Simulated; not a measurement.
**Computed properties of MgPd**

```yaml
crystal:
  lattice:
    - [3.16000, 0.00000, 0.00000]
    - [0.00000, 3.16000, 0.00000]
    - [0.00000, 0.00000, 3.16000]
  atoms:
    - { symbol: Mg, position: [0.00000, 0.00000, 0.00000] }
    - { symbol: Pd, position: [0.50000, 0.50000, 0.50000] }
```

Atom numbers follow the list: Mg1, Pd2.

The cell is COD entry 1538006, as deposited and not checked against the literature; nothing was relaxed.

Spin polarisation is left out, and whether a magnetic state lies lower isn't shown here.

All numbers are computed: DFT, PBEsol, all-electron LAPW, scalar-relativistic; DFT, PBEsol, PAW with the program's default frozen-core files, scalar-relativistic.

For LAPW: a Γ-centred 12×12×12 k mesh, Fermi–Dirac smearing of 0.03 eV, basis error target 1 meV/atom, no spin polarisation. PAW takes a cutoff of 420 eV at this cell (files made with PBE, cores remade for this functional). The runs share mesh, smearing and spin set-up. Values come from LAPW unless marked.

```
Löwdin charges (with 0.82 e of the cell spilling out of the atomic basis, so their sizes and signs hang on that basis) : Mg1 0.55, Pd2 0.27 e
Bader charges (from the PAW run)                                                                                       : Mg1 +1.53, Pd2 -1.53 e
Volume per atom                                                                                                        : 106.5 bohr³
```

Problem. Pressure at this cell: what does the calculation give?

Solution. -1.80 GPa.

Problem. Predict this quantity. Band gap.

Solution. none: bands cross the Fermi level, a metal.

Problem. Density of states at the Fermi level (0.2 eV bin): what does the calculation give?

Solution. 0.87 states/eV per cell.

Time and hardware: of two timed runs behind this (inputs of 2 atoms), the shorter took 9.5 s of wall time and the longer 13 s, on one thread of Arm Neoverse V2. Launch command: `dft run input.yaml --threads 1 --pin off --max-ram 3072MiB --backend cpu --events-out ev --progress --plain --runs-dir out`. The hosts were shared, and the program was a development build.
